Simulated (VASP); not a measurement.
# Settings for MgF₂: self-consistent run

MgF₂, P4_2/mnm (no. 136), 6 atoms in the cell. PBE; PAW potentials Mg, F (PBE set). VASP 6.6.1.

Wanted: energy within 0.2 meV/atom; levels at the zone centre within 0.003 eV.

What the run is for: comparing ways to start.

Levels at the zone centre: counted from the valence top at that point.

POSCAR:
```
MgF2
1.0
    4.6250000000      0.0000000000      0.0000000000
    0.0000000000      4.6250000000      0.0000000000
    0.0000000000      0.0000000000      3.0520000000
Mg F
2 4
Direct
    0.5000000000      0.5000000000      0.5000000000
    0.0000000000      0.0000000000      0.0000000000
    0.8030000000      0.1970000000      0.5000000000
    0.6970000000      0.6970000000      0.0000000000
    0.1970000000      0.8030000000      0.5000000000
    0.3030000000      0.3030000000      0.0000000000
```

## How the run starts

| How the run starts | Energy less reference (meV/atom) | Levels at the zone centre, largest deviation (eV) | Time (s) |
|---|---|---|---|
| from scratch: 13 SCF iterations | 0.00 | 0.0000 | 26 |
| density of a coarse mesh (ICHARG 1): 13 + 7 SCF iterations (time of both runs) | 0.00 | 0.0000 | 26 |
| orbitals of a lower cutoff (ISTART 1): 12 + 5 SCF iterations (time of both runs) | 0.00 | 0.0005 | 32 |
| orbitals of a loose run: 9 + 3 SCF iterations (time of both runs) | 0.00 | 0.0005 | 22 |

## Question

For each series: keep the first row unless others stay within half of the tolerance and take at least 30 % less time, and then take the fastest.

## Answer

- How the run starts: from scratch: 13 SCF iterations

The chosen settings are those of the reference run.

Values of the reference run: Levels at the zone centre: -0.3205, 0, 7.095 eV from the valence top at Gamma.

## The input

INCAR:
```
GGA = PE ; ISMEAR = 0
SIGMA = 0.03 ; LWAVE = F
LCHARG = F ; ISIF = 2
PREC = Accurate ; LASPH = T
LREAL = F ; ALGO = Normal
EDIFF = 1E-6 ; NELM = 120
GGA_COMPAT = F ; ENCUT = 520
EFERMI = MIDGAP
```

KPOINTS:
```
k-points
0
Gamma
  5 5 8
```

Commands:
```
cat potpaw_PBE.64/Mg/POTCAR potpaw_PBE.64/F/POTCAR > POTCAR
mpirun -np 1 vasp_std > vasp.out
```

The chosen input took VASP 6.6.1 26 s on 1 core (Intel Xeon Platinum 8259CL @ 2.50GHz (Skylake/Cascade Lake)), a shared host.

## An input that fails: restart asked without its files

VASP's message: ERROR: charge density could not be read from file CHGCAR for ICHARG>10.

Changes against the starting input:
```
- NELM = 120
+ NELM = 60
+ ICHARG = 11
```
